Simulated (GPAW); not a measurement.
# CuPd (R-3m) in GPAW: equation of state with r2SCAN

Aim: the equation of state of CuPd with r2SCAN.

Program: GPAW 26.7.0. These are calculated values, not measurements. Logs are shortened: lines on timing, memory, paths and dates and some standing lists are left out, and cuts for length are marked. The log counts tension as positive stress, the text compression.

**1. The structure**

It takes space group R-3m (No. 166, trigonal). Conventional cell: a = 2.709 Å, b = 2.709 Å, c = 12.657 Å, α = 90.00°, β = 90.00°, γ = 120.00°. Pd (site symmetry -3m) is surrounded by 6 Cu at 2.63 Å and 6 Pd at 2.71 Å. Around Cu (site symmetry -3m) lie 6 Pd at 2.63 Å and 6 Cu at 2.71 Å.

The cell comes from a database or a generator and needn't be the stable form of this composition.

**2. Equation of state, r2SCAN**

run.py reads:

```python
from ase import Atoms
from ase.eos import EquationOfState
from ase.io import Trajectory
from ase.units import GPa
from ase.parallel import parprint
from gpaw import GPAW, PW

atoms = Atoms(['Pd', 'Cu'],
              cell=[[1.3545766024, 0.782065166, 4.2189548006],
                    [-1.3545766024, 0.782065166, 4.2189548006],
                    [0.0, -1.5641303321, 4.2189548006]],
              scaled_positions=[[0.5, 0.5, 0.5],
                                [0.0, 0.0, 0.0]],
              pbc=True)

traj = Trajectory('eos.traj', 'w')
volumes, energies = [], []
for x in [0.94, 0.96, 0.98, 1.0, 1.02, 1.04, 1.06]:
    a = atoms.copy()
    a.set_cell(atoms.cell * x**(1 / 3), scale_atoms=True)
    calc = GPAW(mode=PW(600),
                xc='MGGA_X_R2SCAN+MGGA_C_R2SCAN',
                kpts={'size': (8, 8, 8), 'gamma': True},
                occupations={'name': 'fermi-dirac', 'width': 0.05},
                nbands=26,
                convergence={'density': 1e-05, 'energy': 1e-05},
                maxiter=150,
                txt=f'eos-{x:.2f}.txt')
    a.calc = calc
    energies.append(a.get_potential_energy(force_consistent=True))
    volumes.append(a.get_volume())
    p = -a.get_stress()[:3].mean() / GPa
    calc.write(f'eos-{x:.2f}.gpw')
    traj.write(a)
    parprint(f'{x:.2f} {volumes[-1]:10.4f} A^3 {energies[-1]:14.6f} eV {p:9.3f} GPa', flush=True)

v0, e0, B = EquationOfState(volumes, energies, eos='birchmurnaghan').fit()
parprint(f'V0 = {v0:.4f} A^3, E0 = {e0:.6f} eV, B0 = {B / GPa:.2f} GPa')
```

Potentials or basis: GPAW PAW data sets (gpaw-data 1.2.1), pw.

Run with:

```sh
OMP_NUM_THREADS=1 mpirun -n 4 gpaw python run.py
```

The log of the run:

```text
__  _  _
 | _ |_)|_||  |
 |__||  | ||/\| - 26.7.0

Input parameters:
  mode=PW(ecut=600.0),
  convergence={'density': 1e-05, 'energy': 1e-05},
  kpts=MonkhorstPack(size=(8, 8, 8), gamma=True),
  maxiter=150,
  nbands=26,
  occupations=Occupations(name='fermi-dirac', width=0.05),
  xc=XC(name='MGGA_X_R2SCAN+MGGA_C_R2SCAN')

Diagonalizing LCAO Hamiltonian
Converting LCAO to pw mode

       Pd

       Cu

Atoms  # Å, Bohr magnetons
|   | symbol |         x |         y |        z |    initial magnetic moments |
|---|--------|-----------|-----------|----------|-----------------------------|
| 0 |     Pd | -0.000000 | -0.000000 | 6.199244 | ( 0.0000,  0.0000,  0.0000) |
| 1 |     Cu |  0.000000 |  0.000000 | 0.000000 | ( 0.0000,  0.0000,  0.0000) |

Unit cell  # Å
| periodic |         x |         y |        z |  lengths |    angles |
|----------|-----------|-----------|----------|----------|-----------|
|      yes |  1.326924 |  0.766100 | 4.132830 | 4.407711 | 35.040895 |
|      yes | -1.326924 |  0.766100 | 4.132830 | 4.407711 | 35.040895 |
|      yes |  0.000000 | -1.532200 | 4.132830 | 4.407711 | 35.040895 |

Number of symmetries: 12
Symmetry operations  # r_c * U_cc + t_c -> r_c
|    | kind |            matrix            |
|----|------|------------------------------|
|  0 |  E   |  1, 0, 0,  0, 1, 0,  0, 0, 1 |
|  1 |  σ   |  1, 0, 0,  0, 0, 1,  0, 1, 0 |
|  2 |  σ   |  0, 1, 0,  1, 0, 0,  0, 0, 1 |
|  3 |  C3  |  0, 1, 0,  0, 0, 1,  1, 0, 0 |
|  4 |  C3  |  0, 0, 1,  1, 0, 0,  0, 1, 0 |
|  5 |  σ   |  0, 0, 1,  0, 1, 0,  1, 0, 0 |
|  6 |  C2  |  0, 0,-1,  0,-1, 0, -1, 0, 0 |
|  7 |  S6  |  0, 0,-1, -1, 0, 0,  0,-1, 0 |
|  8 |  S6  |  0,-1, 0,  0, 0,-1, -1, 0, 0 |
|  9 |  C2  |  0,-1, 0, -1, 0, 0,  0, 0,-1 |
| 10 |  C2  | -1, 0, 0,  0, 0,-1,  0,-1, 0 |
| 11 |  i   | -1, 0, 0,  0,-1, 0,  0, 0,-1 |

BZ-sampling:
  Number of BZ points: 512
  Number of IBZ points: 65

  Monkhorst-Pack size: [8, 8, 8]
  Monkhorst-Pack shift: [0.0625, 0.0625, 0.0625]

K-points  # in reciprocal-cell coordinates
|     |                                coordinates |     weight |
|-----|--------------------------------------------|------------|
|   0 | (  0.00000000,   0.00000000,   0.00000000) | 0.00195312 |
|   1 | (  0.12500000,   0.00000000,  -0.12500000) | 0.01171875 |
|   2 | (  0.12500000,   0.00000000,   0.00000000) | 0.01171875 |
|   3 | (  0.12500000,   0.12500000,  -0.12500000) | 0.01171875 |
|   4 | (  0.12500000,   0.12500000,   0.00000000) | 0.01171875 |
|   5 | (  0.12500000,   0.12500000,   0.12500000) | 0.00390625 |
|   6 | (  0.25000000,  -0.12500000,  -0.12500000) | 0.01171875 |
|   7 | (  0.25000000,   0.00000000,  -0.25000000) | 0.01171875 |
|   8 | (  0.25000000,   0.00000000,  -0.12500000) | 0.02343750 |
|   9 | (  0.25000000,   0.00000000,   0.00000000) | 0.01171875 |
| ... |                                            |            |
|  64 | (  0.50000000,   0.50000000,   0.50000000) | 0.00195312 |

Plane wave coefficients: 852
Cutoff: 600.0 eV

Spin-components: 1 (collinear spins)
Bands:           26
Projectors:      12
Spin-degeneracy: 2
Datatype:        complex128

Parallelization:
  kpt:    4
  domain: 1
  band:   1

Density:
  Valence electrons: 27.0
  Components: 1
  Grid points: [25 25 25]
  Charge: 0.0  # |e|

Potential:
  Grid points: [25 25 25]

species:
  Pd:
    name:    Palladium
    Z:       46.0
    valence: 16
    core:    30
    charge:  0.0  # [|e|]
    compensation charges:
      type: gauss
      rc: 0.38  # [Å]
      lmax: 2
    cutoffs:
      filter: 2.38  # [Å]
      core: 2.28  # [Å]
    projectors
    | kind |    occ | energy [eV] | rcut [Å] |
    |------|--------|-------------|----------|
    |   5s |  0.000 |      -3.315 |    1.228 |
    |   4p |  6.000 |     -51.209 |    1.360 |
    |   5p |  0.000 |      -0.314 |    1.360 |
    |   4d | 10.000 |      -4.047 |    1.228 |
    |    s |        |      23.896 |    1.228 |
    |    d |        |      23.165 |    1.228 |

    Using partial waves for Pd as LCAO basis

  Cu:
    name:    Copper
    Z:       29.0
    valence: 11
    core:    18
    charge:  0.0  # [|e|]
    compensation charges:
      type: gauss
      rc: 0.33  # [Å]
      lmax: 2
    cutoffs:
      filter: 2.06  # [Å]
      core: 2.43  # [Å]
    projectors
    | kind |    occ | energy [eV] | rcut [Å] |
    |------|--------|-------------|----------|
    |   4s |  1.000 |      -4.609 |    1.164 |
    |   4p |  0.000 |      -0.698 |    1.164 |
    |   3d | 10.000 |      -5.039 |    1.058 |
    |    s |        |      22.603 |    1.164 |
    |    p |        |      26.513 |    1.164 |
    |    d |        |      22.172 |    1.058 |

    Using partial waves for Cu as LCAO basis

Reference energy: -182248.942559  # eV

eigensolver:
  PPCG
  Converge bands: occupied
  niter=2

density mixing:
  MSR1-Mixer
  Pratt-step length: 0.05
  Maximum mixing coefficient: 0.75
  Old densities: 10
  SVD Regularization: 0.005
  Good broyden scale: 1.0
  Trust region scale: 1.0
  Backstep threshold: 4.0
  History deletion threshold: 6.0
  Fourier metric: weight=20.0, sigma=0.015

occupation numbers:
  Fermi-Dirac:
    width: 0.0500  # eV

poisson solver:
  ecut: 4800.0  # eV

xc functional:
  name: MGGA_X_R2SCAN+MGGA_C_R2SCAN with 2 nearest neighbor stencil

convergence criteria:
- Maximum integral of absolute [dens]ity change: 1e-05 electrons / valence electron
- Maximum [total energy] change in last 3 cyles: 1e-05 eV / valence electron
- Maximum integral of absolute [eigenst]ate change: 4e-08 eV^2 / valence electron
maximum number of iterations: 150

SCF iterations
|iter     | |      energy | eigst |  dens |
|---------|-|-------------|-------|-------|
|iter:   1| |  -32.328265 | -0.00 |       |
|iter:   2| |  -27.499499 | -1.35 | -0.95 |
|iter:   3| |  -27.005103 | -2.14 | -1.13 |
|iter:   4| |  -26.799006 | -1.92 | -1.34 |
|iter:   5| |  -26.814289 | -3.07 | -1.97 |
|iter:   6| |  -26.816375 | -3.01 | -2.08 |
|iter:   7| |  -26.816374 | -3.79 | -2.47 |
|iter:   8| |  -26.816171c| -5.13 | -2.89 |
|iter:   9| |  -26.816160c| -6.38 | -3.66 |
|iter:  10| |  -26.816146c| -7.04 | -3.70 |
|iter:  11| |  -26.816141c| -7.42c| -4.15 |
|iter:  12| |  -26.816141c| -8.37c| -5.33c|

Converged in 12 steps
Energy contributions relative to reference atoms: (reference = -182248.942559)

Energy contributions:
  Kinetic:           9.801346
  Coulomb:         -13.485553
  Zero:             -0.160415
  External:          0.000000
  Xc:              -22.965301
  Entropy:          -0.012437
  Spinorbit:         0.000000
  ----------------------------
  Free energy:     -26.822360
  Extrapolated:    -26.816141

dipole moment: (0.000000, 0.000000, -26.676553)  # |e|*Ang

Fermi level: 9.261
Eigenvalues  # (at kpt = [0.000, 0.000, 0.000])
| band index |      eig [eV] | occ [0-2] |
|------------|---------------|-----------|
|          0 |       -42.212 |     2.000 |
|        ... |               |           |
|          6 |         5.959 |     2.000 |
|          7 |         6.514 |     2.000 |
|          8 |         6.514 |     2.000 |
|          9 |         6.753 |     2.000 |
|         10 |         7.644 |     2.000 |
|         11 |         7.645 |     2.000 |
[... 8 lines left out ...]
|         20 |        30.970 |     0.000 |
|         21 |        35.638 |     0.000 |
|        ... |               |           |
|         25 |        37.246 |     0.000 |

No gap
No difference between direct/indirect transitions

Stress tensor  # eV/Ang^3
|         x |         y |         z |
|-----------|-----------|-----------|
| -0.089646 |  0.000000 | -0.000000 |
|  0.000000 | -0.089646 | -0.000000 |
| -0.000000 | -0.000000 | -0.090430 |

# Writing to eos-0.94.gpw (mode='')
```

Run time: 7 min. Hardware: 4 MPI ranks of Arm Neoverse V2, shared host; peak memory 0.57 GiB.

Results:

```
Equilibrium volume                        : 13.53 Å³/atom (rough: see the caveat)
Bulk modulus at fixed shape and positions : 171 GPa (rough)
```

Energy against volume, from the lowest point:
```csv
volume (Å³/atom),energy (meV/atom)
12.604,38.40
12.872,18.20
13.140,5.70
13.408,0.00
13.676,0.32
13.945,5.96
14.213,16.25
```

Caveat: with these Cu and Au data sets, volumes or pressures lay over 1.5 % or 2 GPa off other programs in two to four cells of ten; the cell was scaled at fixed shape and fractional positions, which overstates the stiffness of a crystal with free parameters, most of all of layers and chains; the PAW data sets were made with another functional, which shifts forces and pressure a little; the program warned that so skewed a cell can give wrong results.
